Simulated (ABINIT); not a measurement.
# SiS2 (Ibam) in ABINIT: relaxation of cell and atoms with LDA

Aim: the relaxation of cell and atoms of SiS2 with LDA.

Program: ABINIT 10.8.3 (patched build). These are calculated values, not measurements. Logs are shortened: lines on timing, memory, paths and dates and some standing lists are left out, and cuts for length are marked. The log counts tension as positive stress, the text compression.

## Step 1: The crystal as given

It takes space group Ibam (No. 72, orthorhombic). Conventional cell: a = 5.564 Å, b = 9.545 Å, c = 5.552 Å, α = 90.00°, β = 90.00°, γ = 90.00°. S (site symmetry m) is surrounded by 2 Si at 2.13 Å. Si (site symmetry 222) is surrounded by 4 S at 2.13 Å.

## Step 2: Relaxation of cell and atoms, LDA

run.abi reads:

```
pp_dirpath "./"
pseudos "S.LDA_PW-JTH.xml, Si.LDA_PW-JTH.xml"

acell 3*1.0 Angstrom
rprim
    -2.7820000000     4.7725000000     2.7760000000
     2.7820000000    -4.7725000000     2.7760000000
     2.7820000000     4.7725000000    -2.7760000000
ntypat 2
znucl 16 14
natom 6
typat 1 1 1 1 2 2
xred
     0.3818000000     0.7088000000     0.0906000000
     0.6182000000     0.2912000000     0.9094000000
     0.8818000000     0.7912000000     0.6730000000
     0.1182000000     0.2088000000     0.3270000000
     0.2500000000     0.2500000000     0.0000000000
     0.7500000000     0.7500000000     0.0000000000
chkprim 0
chksymtnons 0
tolsym 1.0e-6

ecut 20.0
pawecutdg 40.0
pawovlp -1

kptopt 1
ngkpt 4 4 4
nshiftk 1
shiftk 0.0 0.0 0.0

ixc 7

nband 20
occopt 3
tsmear 0.05 eV

nstep 100
tolvrs 1.0e-9

iomode 3
prtwf 0
prtden 0
prteig 0
prtebands 0
prtvol 2

ionmov 22
ntime 60
tolmxf 0.0005
optcell 2
dilatmx 1.08
ecutsm 0.5
```

Potentials or basis: JTH PAW LDA v2.0.

Command:

```console
$ abinit run.abi > log 2>&1
```

run.abo:

```text
.Version 10.8.3 of ABINIT
 Symmetries : space group Ib a m (# 72); Bravais oI (body-center ortho.)
================================================================================
 Values of the parameters that define the memory need of the present run
     intxc =       0    ionmov =      22      iscf =      17    lmnmax =       8
     lnmax =       4     mgfft =      54  mpssoang =       2    mqgrid =    3001
     natom =       6  nloc_mem =       2    nspden =       1   nspinor =       1
    nsppol =       1      nsym =       8    n1xccc =       1    ntypat =       2
    occopt =       3   xclevel =       1
       mpw =        5362          nfft =      157464          nkpt =          18
 PAW method is used; the additional fine FFT grid is defined by:
   mgfftf=        72    nfftf =    373248
================================================================================
================================================================================

--------------------------------------------------------------------------------
------------- Echo of variables that govern the present computation ------------
--------------------------------------------------------------------------------
 -outvars: echo values of preprocessed input variables --------
            acell      1.8897261259E+00  1.8897261259E+00  1.8897261259E+00 Bohr
              amu      3.20660000E+01  2.80855000E+01
          chkprim           0
      chksymtnons           0
          dilatmx      1.08000000E+00
             ecut      2.00000000E+01 Hartree
           ecutsm      5.00000000E-01 Hartree
           ionmov          22
              ixc           7
         kptrlatt        4    0    0      0    4    0      0    0    4
          kptrlen      4.19670378E+01
            natom           6
            nband          20
            ngfft          54      54      54
          ngfftdg          72      72      72
             nkpt          18
            nstep         100
             nsym           8
            ntime          60
           ntypat           2
           occopt           3
          optcell           2
        pawecutdg      4.00000000E+01 Hartree
          pawovlp     -1.0000000000E+00
           prtden           0
        prtebands           0
           prteig           0
           prtvol           2
            prtwf           0
            rprim     -2.7820000000E+00  4.7725000000E+00  2.7760000000E+00
                       2.7820000000E+00 -4.7725000000E+00  2.7760000000E+00
                       2.7820000000E+00  4.7725000000E+00 -2.7760000000E+00
          spgroup          72
           tolmxf      5.00000000E-04
           tolsym      1.00000000E-06
           tolvrs      1.00000000E-09
           tsmear      1.83746611E-03 Hartree
            typat      1  1  1  1  2  2
           useylm           1
           xangst      1.1617632000E+00 -1.1282190000E+00  2.7760000000E+00
                       1.6202368000E+00  5.9007190000E+00 -1.3139626621E-16
                       1.6202368000E+00  3.6442810000E+00  2.7760000000E+00
                       1.1617632000E+00  1.1282190000E+00  8.7860036023E-17
                      -5.4288013492E-17  1.4938826191E-19  1.3880000000E+00
                      -1.2593296240E-16 -2.9476915164E-17  4.1640000000E+00
            xcart      2.1954142712E+00 -2.1320249200E+00  5.2458797255E+00
                       3.0618038111E+00  1.1150742856E+01 -2.4830295711E-16
                       3.0618038111E+00  6.8866930158E+00  5.2458797255E+00
                       2.1954142712E+00  2.1320249200E+00  1.6603140550E-16
                      -1.0258947742E-16  2.8230290144E-19  2.6229398628E+00
                      -2.3797880916E-16 -5.5703296697E-17  7.8688195883E+00
             xred      3.8180000000E-01  7.0880000000E-01  9.0600000000E-02
                       6.1820000000E-01  2.9120000000E-01  9.0940000000E-01
                       8.8180000000E-01  7.9120000000E-01  6.7300000000E-01
                       1.1820000000E-01  2.0880000000E-01  3.2700000000E-01
                       2.5000000000E-01  2.5000000000E-01 -6.2390134496E-18
                       7.5000000000E-01  7.5000000000E-01 -1.8717040349E-17
            znucl       16.00000   14.00000

================================================================================

 chkinp: Checking input parameters for consistency.

================================================================================
== DATASET  1 ==================================================================

--- !DatasetInfo
[... 1196 lines left out ...]
    6      0.00000000000000     0.00000000000000    -0.00000000000000
 frms,max,avg= 7.0268031E-03 1.4354009E-02   0.000E+00  0.000E+00  0.000E+00 e/A
 length scales= 11.284209089505 11.284209089505 11.284209089505 bohr
              =  5.971346289179  5.971346289179  5.971346289179 angstroms
 Fermi (or HOMO) energy (hartree) =   0.15724   Average Vxc (hartree)=  -0.33870
 Eigenvalues (hartree) for nkpt=  18  k points:
 kpt#   1, nband= 20, wtk=  0.01563, kpt=  0.0000  0.0000  0.0000 (reduced coord)
  -0.43327   -0.35021   -0.33027   -0.32091   -0.16889   -0.11434   -0.07152   -0.04210
  -0.03447   -0.00407   -0.00341    0.03436    0.05421    0.08277    0.08748    0.09172
   0.22309    0.24631    0.25141    0.32071
      occupation numbers for kpt#   1
   2.00000    2.00000    2.00000    2.00000    2.00000    2.00000    2.00000    2.00000
   2.00000    2.00000    2.00000    2.00000    2.00000    2.00000    2.00000    2.00000
   0.00000    0.00000    0.00000    0.00000
 kpt#   2, nband= 20, wtk=  0.06250, kpt=  0.2500  0.0000  0.0000 (reduced coord)
  -0.42390   -0.36649   -0.33119   -0.32460   -0.15082   -0.10982   -0.06657   -0.04759
  -0.04501    0.01140    0.01752    0.02764    0.04517    0.07005    0.08351    0.08449
   0.23692    0.24693    0.27812    0.29904
      occupation numbers for kpt#   2
   2.00000    2.00000    2.00000    2.00000    2.00000    2.00000    2.00000    2.00000
   2.00000    2.00000    2.00000    2.00000    2.00000    2.00000    2.00000    2.00000
   0.00000    0.00000    0.00000    0.00000
 kpt#   3, nband= 20, wtk=  0.03125, kpt=  0.5000  0.0000  0.0000 (reduced coord)
[... 112 lines left out ...]
  -0.40208   -0.39397   -0.33508   -0.32582   -0.12095   -0.11038   -0.06866   -0.05046
  -0.04348   -0.02183    0.03673    0.04047    0.05269    0.06209    0.07931    0.09095
   0.23302    0.23497    0.27232    0.28943
      occupation numbers for kpt#  17
   2.00000    2.00000    2.00000    2.00000    2.00000    2.00000    2.00000    2.00000
   2.00000    2.00000    2.00000    2.00000    2.00000    2.00000    2.00000    2.00000
   0.00000    0.00000    0.00000    0.00000
 kpt#  18, nband= 20, wtk=  0.01563, kpt=  0.5000  0.5000  0.5000 (reduced coord)
  -0.42337   -0.35284   -0.34163   -0.33200   -0.17799   -0.09397   -0.05005   -0.02223
  -0.01195    0.01558    0.02819    0.02912    0.03587    0.03592    0.05425    0.10105
   0.20070    0.24190    0.24991    0.29803
      occupation numbers for kpt#  18
   2.00000    2.00000    2.00000    2.00000    2.00000    2.00000    2.00000    2.00000
   2.00000    2.00000    2.00000    2.00000    2.00000    2.00000    2.00000    2.00000
   0.00000    0.00000    0.00000    0.00000
 Total charge density [el/Bohr^3]
)     Maximum=    2.0952E-01  at reduced coord.    0.6667    0.4167    0.9306
)Next maximum=    2.0952E-01  at reduced coord.    0.5139    0.2639    0.9306
)     Minimum=   -2.1187E-01  at reduced coord.    0.3750    0.7222    0.0972
)Next minimum=   -2.1187E-01  at reduced coord.    0.1250    0.2222    0.3472
   Integrated=    3.2000E+01

--- !EnergyTerms
iteration_state     : {dtset: 1, itime: 8, icycle: 1, }
comment             : Components of total free energy in Hartree
kinetic             :  2.10008364802421E+01
hartree             :  8.74155124360544E+00
xc                  : -1.95146665781230E+01
Ewald energy        : -4.12880500462901E+01
psp_core            :  6.65347216013937E-01
local_psp           : -3.14758156615081E+01
PAW spherical_terms :  1.22255805724077E+01
internal            : -4.96452167736520E+01
'-kT*entropy'       : -1.70691916084561E-13
total_energy        : -4.96452167736522E+01
total_energy_eV     : -1.35091516889330E+03
...

--- !EnergyTermsDC
iteration_state     : {dtset: 1, itime: 8, icycle: 1, }
comment             : '"Double-counting" decomposition of free energy'
band_energy         : -3.01874664517312E+00
Ewald energy        : -4.12880500462901E+01
psp_core            :  6.65347216013937E-01
xc_dc               : -9.60897779190148E+00
PAW spherical_terms :  3.60520598539573E+00
internal            : -4.96452212819551E+01
'-kT*entropy'       : -1.70691916084561E-13
total_energy_dc     : -4.96452212819552E+01
total_energy_dc_eV  : -1.35091529157048E+03
...

--- !EnergyTermsWithPAWCore
iteration_state     : {dtset: 1, itime: 8, icycle: 1, }
comment             : 'Components of total free energy, including PAW core contributions'
Total energy        : -2.17023230242647E+03
Total energy DC     : -2.17023230693478E+03
Total energy (eV)   : -5.90550294248314E+04
Total energy DC (eV): -5.90550295475086E+04
...

 rms coord change=  5.8284E-03   atom, delta coord (reduced):
     1       -0.004726081324      0.007355089349      0.002629008025
     2        0.004726081324     -0.007355089349     -0.002629008025
     3       -0.004726081324     -0.007355089349     -0.012081170674
     4        0.004726081324      0.007355089349      0.012081170674
     5        0.000000000000      0.000000000000     -0.000000000000
     6        0.000000000000      0.000000000000      0.000000000000

 Cartesian components of stress tensor (hartree/bohr^3)
  sigma(1 1)= -2.10035472E-06  sigma(3 2)=  0.00000000E+00
  sigma(2 2)=  3.23274111E-06  sigma(3 1)=  0.00000000E+00
  sigma(3 3)=  1.58304837E-06  sigma(2 1)=  0.00000000E+00

-Cartesian components of stress tensor (GPa)         [Pressure= -2.6630E-02 GPa]
- sigma(1 1)= -6.17945694E-02  sigma(3 2)=  0.00000000E+00
- sigma(2 2)=  9.51105270E-02  sigma(3 1)=  0.00000000E+00
- sigma(3 3)=  4.65748912E-02  sigma(2 1)=  0.00000000E+00

== END DATASET(S) ==============================================================
================================================================================

 -outvars: echo values of variables after computation  --------
            acell      1.1284209090E+01  1.1284209090E+01  1.1284209090E+01 Bohr
           etotal     -4.9645221282E+01
            fcart     -2.7914102777E-04 -7.8161707109E-05 -5.5332320645E-21
                       2.7914102777E-04  7.8161707109E-05  2.1526642101E-20
                       2.7914102777E-04 -7.8161707109E-05  1.9673533753E-20
                      -2.7914102777E-04  7.8161707109E-05 -2.7670238771E-20
                      -2.0531894414E-23 -2.6479247971E-40 -4.0187384229E-21
                       2.0531894414E-23  2.6479247971E-40 -3.9779665952E-21
            rprim     -4.5699365424E-01  7.6112541652E-01  4.6026611901E-01
                       4.5699365424E-01 -7.6112541652E-01  4.6026611901E-01
                       4.5699365424E-01  7.6112541652E-01 -4.6026611901E-01
           strten     -2.1003547223E-06  3.2327411070E-06  1.5830483741E-06
                       0.0000000000E+00  0.0000000000E+00  0.0000000000E+00
           xangst      1.1797171367E+00 -1.1173841718E+00  2.7484083818E+00
                       1.5491502248E+00  5.6623276033E+00  9.0609171430E-16
                       1.5491502248E+00  3.4275592598E+00  2.7484083818E+00
                       1.1797171367E+00  1.1173841718E+00  3.3464401786E-16
                      -1.8553344913E-16 -3.9418773529E-17  1.3742041909E+00
                      -3.3701601792E-16 -2.5712750996E-16  4.1226125726E+00
             xred      3.7707391868E-01  7.1615508935E-01  9.3229008025E-02
                       6.2292608132E-01  2.8384491065E-01  9.0677099197E-01
                       8.7707391868E-01  7.8384491065E-01  6.6091882933E-01
                       1.2292608132E-01  2.1615508935E-01  3.3908117067E-01
                       2.5000000000E-01  2.5000000000E-01 -1.2478026899E-17
                       7.5000000000E-01  7.5000000000E-01 -1.2478026899E-17
 Calculation completed.
```

It took 11 min on 1 thread of Arm Neoverse V1, shared host; peak memory 0.2 GiB.

Results:

* Free energy: -1350.9153 eV
* Relaxed volume: 22.72 Å³/atom
* Relaxed cell: a = 5.971 Å, b = 5.971 Å, c = 5.971 Å, α = 125.61°, β = 80.87°, γ = 125.19°
* Space group after relaxing (to 0.05 Å): Ibam (No. 72)
* Energy gained by relaxing: 5.3 meV/atom
* Ionic steps: 8
* Pressure after relaxing: 0.0 GPa
* Largest force after relaxing: 0.015 eV/Å
* Band gap on the k mesh: 2.41 eV, indirect (least direct gap 2.71 eV)
* Valence electrons inside the program's atomic spheres: S 3.63; Si 1.60

Forces on the atoms (eV/Å):
```
S   -0.014 -0.004  0.000
S    0.014  0.004  0.000
S    0.014 -0.004  0.000
S   -0.014  0.004  0.000
Si   0.000  0.000  0.000
Si   0.000  0.000  0.000
```

Stress tensor (GPa, compression positive):
```
 0.06  0.00  0.00
 0.00 -0.10  0.00
 0.00  0.00 -0.05
```

Step by step:
```tsv
step	energy change (eV)	largest force (eV/Å)	pressure (GPa)	volume (Å³)
1	0.0000	0.0200	-0.94	147.43
2	-0.0025	0.0381	-0.73	147.00
3	-0.0127	0.0926	-0.08	144.27
4	-0.0171	0.0378	-0.27	142.31
5	-0.0196	0.0382	-0.19	141.20
6	-0.0298	0.0421	0.15	134.92
7	-0.0317	0.0362	0.16	136.44
8	-0.0320	0.0149	-0.03	136.35
```

Final structure:
```cif
data_structure
_symmetry_space_group_name_H-M 'P 1'
_symmetry_Int_Tables_number 1
_cell_length_a 5.9713
_cell_length_b 5.9713
_cell_length_c 5.9713
_cell_angle_alpha 125.613
_cell_angle_beta 80.873
_cell_angle_gamma 125.191
_cell_volume 136.35
loop_
_atom_site_label
_atom_site_type_symbol
_atom_site_fract_x
_atom_site_fract_y
_atom_site_fract_z
_atom_site_occupancy
S1 S 0.37707 0.71616 0.09323 1
S2 S 0.62293 0.28384 0.90677 1
S3 S 0.87707 0.78384 0.66092 1
S4 S 0.12293 0.21616 0.33908 1
Si1 Si 0.25000 0.25000 0.00000 1
Si2 Si 0.75000 0.75000 0.00000 1
```

Levels at points of the mesh, in eV from the valence-band top:
| k point | band 13 | band 14 | band 15 | band 16 | band 17 | band 18 | band 19 | band 20 |
| --- | --- | --- | --- | --- | --- | --- | --- | --- |
| (0.00, 0.00, 0.00) | -1.58 | -0.80 | -0.67 | -0.56 | 3.02 | 3.65 | 3.79 | 5.67 |
| (0.50, 0.00, 0.00) | -1.36 | -1.36 | -0.74 | -0.74 | 3.29 | 3.29 | 4.88 | 4.88 |
| (0.00, 0.50, 0.00) | -1.08 | -1.08 | -0.55 | -0.55 | 3.09 | 3.09 | 4.40 | 4.40 |
| (0.50, 0.50, 0.00) | -1.99 | -1.29 | -0.99 | -0.07 | 3.81 | 4.52 | 4.70 | 4.74 |
| (0.50, 0.50, 0.50) | -2.08 | -2.08 | -1.58 | -0.30 | 2.41 | 3.53 | 3.75 | 5.06 |
